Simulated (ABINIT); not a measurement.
# Sn2Pt (Fm-3m) in ABINIT: equation of state

How stiff is Sn2Pt in PBEsol, and what volume does it want? The cell is scaled to several volumes.

Program: ABINIT 10.8.3 (patched build). These are calculated values, not measurements. Logs are shortened: lines on timing, memory, paths and dates and some standing lists are left out, and cuts for length are marked. The log counts tension as positive stress, the text compression.

**1. The structure**

Symmetry: Fm-3m, No. 225, cubic system. The conventional cell has a = 6.425 Å, b = 6.425 Å, c = 6.425 Å, α = 90.00°, β = 90.00°, γ = 90.00°. Pt (site symmetry m-3m) is surrounded by 8 Sn at 2.78 Å. Sn (site symmetry -43m) is surrounded by 4 Pt at 2.78 Å.

**2. Equation of state, PBEsol**

Input file run.abi:

```
# Datasets: one volume each
ndtset 7
getwfk -1
scalecart1 3*0.9795861087
scalecart2 3*0.9864848297
scalecart3 3*0.9932883884
scalecart4 3*1.0000000000
scalecart5 3*1.0066227096
scalecart6 3*1.0131594038
scalecart7 3*1.0196128224

# Pseudopotentials
pp_dirpath "./"
pseudos "Pt.upf, Sn.upf"

# Structure
acell 3*1.0
rprim
     0.0000000000     6.0707451754     6.0707451754
     6.0707451754     0.0000000000     6.0707451754
     6.0707451754     6.0707451754     0.0000000000
ntypat 2
znucl 78 50
natom 3
typat 1 2 2
xred
     0.0000000000     0.0000000000     0.0000000000
     0.7500000000     0.7500000000     0.7500000000
     0.2500000000     0.2500000000     0.2500000000

# Plane-wave basis
ecut 42.0

# k points
kptopt 1
ngkpt 7 7 7
nshiftk 1
shiftk 0.0 0.0 0.0

# Exchange and correlation
ixc -116133

# Bands and occupations
nband 28
occopt 3
tsmear 0.00183747

# SCF cycle
nstep 100
tolvrs 1.0e-10

# Output
iomode 3
prtwf 1
prtden 0
prteig 0
prtebands 0
enunit 2
```

Potentials or basis: PseudoDojo NC SR PBEsol v0.4.1 standard.

Launch:

```
$ abinit run.abi > log 2>&1
```

run.abo:

```text
.Version 10.8.3 of ABINIT
 DATASET    1 : space group Fm -3 m (#225); Bravais cF (face-center cubic)
================================================================================
 Values of the parameters that define the memory need for DATASET  1.
     intxc =       0    ionmov =       0      iscf =       7    lmnmax =       8
     lnmax =       8     mgfft =      50  mpssoang =       4    mqgrid =    3001
     natom =       3  nloc_mem =       1    nspden =       1   nspinor =       1
    nsppol =       1      nsym =      48    n1xccc =    2501    ntypat =       2
    occopt =       3   xclevel =       2
       mpw =        5492          nfft =      125000          nkpt =          20
================================================================================
================================================================================
[... 61 lines left out ...]
 DATASET    7 : space group Fm -3 m (#225); Bravais cF (face-center cubic)
================================================================================
 Values of the parameters that define the memory need for DATASET  7.
     intxc =       0    ionmov =       0      iscf =       7    lmnmax =       8
     lnmax =       8     mgfft =      54  mpssoang =       4    mqgrid =    3001
     natom =       3  nloc_mem =       1    nspden =       1   nspinor =       1
    nsppol =       1      nsym =      48    n1xccc =    2501    ntypat =       2
    occopt =       3   xclevel =       2
       mpw =        6190          nfft =      157464          nkpt =          20
================================================================================
================================================================================

--------------------------------------------------------------------------------
------------- Echo of variables that govern the present computation ------------
--------------------------------------------------------------------------------
 -outvars: echo values of preprocessed input variables --------
            acell      1.0000000000E+00  1.0000000000E+00  1.0000000000E+00 Bohr
              amu      1.95080000E+02  1.18710000E+02
             ecut      4.20000000E+01 Hartree
           enunit           2
           getwfk          -1
              ixc     -116133
           jdtset        1    2    3    4    5    6    7
         kptrlatt        7    0    0      0    7    0      0    0    7
          kptrlen1     5.88704911E+01
          kptrlen2     5.92850857E+01
          kptrlen3     5.96939613E+01
          kptrlen4     6.00973111E+01
          kptrlen5     6.04953182E+01
          kptrlen6     6.08881559E+01
          kptrlen7     6.12759890E+01
            natom           3
            nband          28
           ndtset           7
            ngfft1         50      50      50
            ngfft2         50      50      50
            ngfft3         50      50      50
            ngfft4         54      54      54
            ngfft5         54      54      54
            ngfft6         54      54      54
            ngfft7         54      54      54
             nkpt          20
            nstep         100
             nsym          48
           ntypat           2
           occopt           3
           prtden           0
        prtebands           0
           prteig           0
            rprim1     0.0000000000E+00  5.9468176433E+00  5.9468176433E+00
                       5.9468176433E+00  0.0000000000E+00  5.9468176433E+00
                       5.9468176433E+00  5.9468176433E+00  0.0000000000E+00
            rprim2     0.0000000000E+00  5.9886980205E+00  5.9886980205E+00
                       5.9886980205E+00  0.0000000000E+00  5.9886980205E+00
                       5.9886980205E+00  5.9886980205E+00  0.0000000000E+00
            rprim3     0.0000000000E+00  6.0300006917E+00  6.0300006917E+00
                       6.0300006917E+00  0.0000000000E+00  6.0300006917E+00
                       6.0300006917E+00  6.0300006917E+00  0.0000000000E+00
            rprim4     0.0000000000E+00  6.0707451754E+00  6.0707451754E+00
                       6.0707451754E+00  0.0000000000E+00  6.0707451754E+00
                       6.0707451754E+00  6.0707451754E+00  0.0000000000E+00
            rprim5     0.0000000000E+00  6.1109499578E+00  6.1109499578E+00
                       6.1109499578E+00  0.0000000000E+00  6.1109499578E+00
                       6.1109499578E+00  6.1109499578E+00  0.0000000000E+00
            rprim6     0.0000000000E+00  6.1506325625E+00  6.1506325625E+00
                       6.1506325625E+00  0.0000000000E+00  6.1506325625E+00
                       6.1506325625E+00  6.1506325625E+00  0.0000000000E+00
            rprim7     0.0000000000E+00  6.1898096224E+00  6.1898096224E+00
                       6.1898096224E+00  0.0000000000E+00  6.1898096224E+00
                       6.1898096224E+00  6.1898096224E+00  0.0000000000E+00
          spgroup         225
           tolvrs      1.00000000E-10
           tsmear      1.83747000E-03 Hartree
            typat      1  2  2
           xangst1     0.0000000000E+00  0.0000000000E+00  0.0000000000E+00
                       4.7203805581E+00  4.7203805581E+00  4.7203805581E+00
                       1.5734601860E+00  1.5734601860E+00  1.5734601860E+00
           xangst2     0.0000000000E+00  0.0000000000E+00  0.0000000000E+00
                       4.7536237699E+00  4.7536237699E+00  4.7536237699E+00
                       1.5845412566E+00  1.5845412566E+00  1.5845412566E+00
           xangst3     0.0000000000E+00  0.0000000000E+00  0.0000000000E+00
                       4.7864084184E+00  4.7864084184E+00  4.7864084184E+00
                       1.5954694728E+00  1.5954694728E+00  1.5954694728E+00
           xangst4     0.0000000000E+00  0.0000000000E+00  0.0000000000E+00
                       4.8187499968E+00  4.8187499968E+00  4.8187499968E+00
                       1.6062499989E+00  1.6062499989E+00  1.6062499989E+00
           xangst5     0.0000000000E+00  0.0000000000E+00  0.0000000000E+00
                       4.8506631786E+00  4.8506631786E+00  4.8506631786E+00
                       1.6168877262E+00  1.6168877262E+00  1.6168877262E+00
           xangst6     0.0000000000E+00  0.0000000000E+00  0.0000000000E+00
                       4.8821618738E+00  4.8821618738E+00  4.8821618738E+00
[... 10 lines left out ...]
            xcart3     0.0000000000E+00  0.0000000000E+00  0.0000000000E+00
                       9.0450010375E+00  9.0450010375E+00  9.0450010375E+00
                       3.0150003458E+00  3.0150003458E+00  3.0150003458E+00
            xcart4     0.0000000000E+00  0.0000000000E+00  0.0000000000E+00
                       9.1061177631E+00  9.1061177631E+00  9.1061177631E+00
                       3.0353725877E+00  3.0353725877E+00  3.0353725877E+00
            xcart5     0.0000000000E+00  0.0000000000E+00  0.0000000000E+00
                       9.1664249366E+00  9.1664249366E+00  9.1664249366E+00
                       3.0554749789E+00  3.0554749789E+00  3.0554749789E+00
            xcart6     0.0000000000E+00  0.0000000000E+00  0.0000000000E+00
                       9.2259488438E+00  9.2259488438E+00  9.2259488438E+00
                       3.0753162813E+00  3.0753162813E+00  3.0753162813E+00
            xcart7     0.0000000000E+00  0.0000000000E+00  0.0000000000E+00
                       9.2847144335E+00  9.2847144335E+00  9.2847144335E+00
                       3.0949048112E+00  3.0949048112E+00  3.0949048112E+00
             xred      0.0000000000E+00  0.0000000000E+00  0.0000000000E+00
                       7.5000000000E-01  7.5000000000E-01  7.5000000000E-01
                       2.5000000000E-01  2.5000000000E-01  2.5000000000E-01
            znucl       78.00000   50.00000

================================================================================

 chkinp: Checking input parameters for consistency, jdtset=   1.

 chkinp: Checking input parameters for consistency, jdtset=   2.
[... 29 lines left out ...]
 getcut: wavevector=  0.0000  0.0000  0.0000  ngfft=  50  50  50
         ecut(hartree)=     42.000   => boxcut(ratio)=   2.03870

--- Pseudopotential description ------------------------------------------------
- pspini: atom type   1  psp file is ./Pt.upf
12 -116133 3 -1 1358                          pspcod,pspxc,lmax,lloc,mmax
     nproj     2     2     2     2

- pspini: atom type   2  psp file is ./Sn.upf
12 -116133 2 -1 1628                          pspcod,pspxc,lmax,lloc,mmax
     nproj     2     2     2     0

   4.20585120E+03                                ecore*ucvol(ha*bohr**3)
--------------------------------------------------------------------------------

================================================================================

--- !BeginCycle
iteration_state: {dtset: 1, }
solver: {iscf: 7, nstep: 100, nline: 4, wfoptalg: 0, }
tolerances: {tolvrs: 1.00E-10, }
...
[... 1157 lines left out ...]
-Cartesian components of stress tensor (GPa)         [Pressure= -4.0547E+00 GPa]
- sigma(1 1)=  4.05467742E+00  sigma(3 2)=  0.00000000E+00
- sigma(2 2)=  4.05467742E+00  sigma(3 1)=  0.00000000E+00
- sigma(3 3)=  4.05467742E+00  sigma(2 1)=  0.00000000E+00

== END DATASET(S) ==============================================================
================================================================================

 -outvars: echo values of variables after computation  --------
            acell      1.0000000000E+00  1.0000000000E+00  1.0000000000E+00 Bohr
           etotal1    -2.8786172299E+02
           etotal2    -2.8786445666E+02
           etotal3    -2.8786627305E+02
           etotal4    -2.8786726830E+02
           etotal5    -2.8786753030E+02
           etotal6    -2.8786714096E+02
           etotal7    -2.8786617598E+02
            fcart1     4.7165373858E-31 -1.4149612157E-30 -4.7165373858E-31
                       1.8866149543E-30 -1.4149612157E-30 -1.8866149543E-30
                      -2.3582686929E-30  2.8299224315E-30  2.3582686929E-30
            fcart2    -0.0000000000E+00 -0.0000000000E+00 -0.0000000000E+00
                      -1.4050660584E-30  2.8101321167E-30 -1.4050660584E-30
                       1.4050660584E-30 -2.8101321167E-30  1.4050660584E-30
            fcart3    -0.0000000000E+00 -0.0000000000E+00 -0.0000000000E+00
                      -6.9772100806E-31 -6.9772100806E-31  6.9772100806E-31
                       6.9772100806E-31  6.9772100806E-31 -6.9772100806E-31
            fcart4    -2.3101272522E-31  9.2405090086E-31 -4.6202545043E-31
[... 52 lines left out ...]
           xangst3     0.0000000000E+00  0.0000000000E+00  0.0000000000E+00
                       4.7864084184E+00  4.7864084184E+00  4.7864084184E+00
                       1.5954694728E+00  1.5954694728E+00  1.5954694728E+00
           xangst4     0.0000000000E+00  0.0000000000E+00  0.0000000000E+00
                       4.8187499968E+00  4.8187499968E+00  4.8187499968E+00
                       1.6062499989E+00  1.6062499989E+00  1.6062499989E+00
           xangst5     0.0000000000E+00  0.0000000000E+00  0.0000000000E+00
                       4.8506631786E+00  4.8506631786E+00  4.8506631786E+00
                       1.6168877262E+00  1.6168877262E+00  1.6168877262E+00
           xangst6     0.0000000000E+00  0.0000000000E+00  0.0000000000E+00
                       4.8821618738E+00  4.8821618738E+00  4.8821618738E+00
                       1.6273872913E+00  1.6273872913E+00  1.6273872913E+00
           xangst7     0.0000000000E+00  0.0000000000E+00  0.0000000000E+00
                       4.9132592846E+00  4.9132592846E+00  4.9132592846E+00
                       1.6377530949E+00  1.6377530949E+00  1.6377530949E+00
             xred      0.0000000000E+00  0.0000000000E+00  0.0000000000E+00
                       7.5000000000E-01  7.5000000000E-01  7.5000000000E-01
                       2.5000000000E-01  2.5000000000E-01  2.5000000000E-01
 Calculation completed.
```

Run time: 13 min. Hardware: 1 thread of Arm Neoverse V2, shared host; peak memory 0.19 GiB.

What came out:

```yaml
Equilibrium_volume: 22.49 Å³/atom
Bulk_modulus: 110 GPa
Pressure_derivative_of_the_bulk_modulus: 4.9
```

Energy against volume, from the lowest point:
```
volume (Å³/atom)  energy (meV/atom)
          20.776              52.67
          21.218              27.88
          21.660              11.40
          22.102               2.38
          22.544               0.00
          22.986               3.53
          23.428              12.28
```

Caveat: pressures at fixed basis lie under the slope of the energies. Zero-point motion and thermal expansion aren't in these numbers.
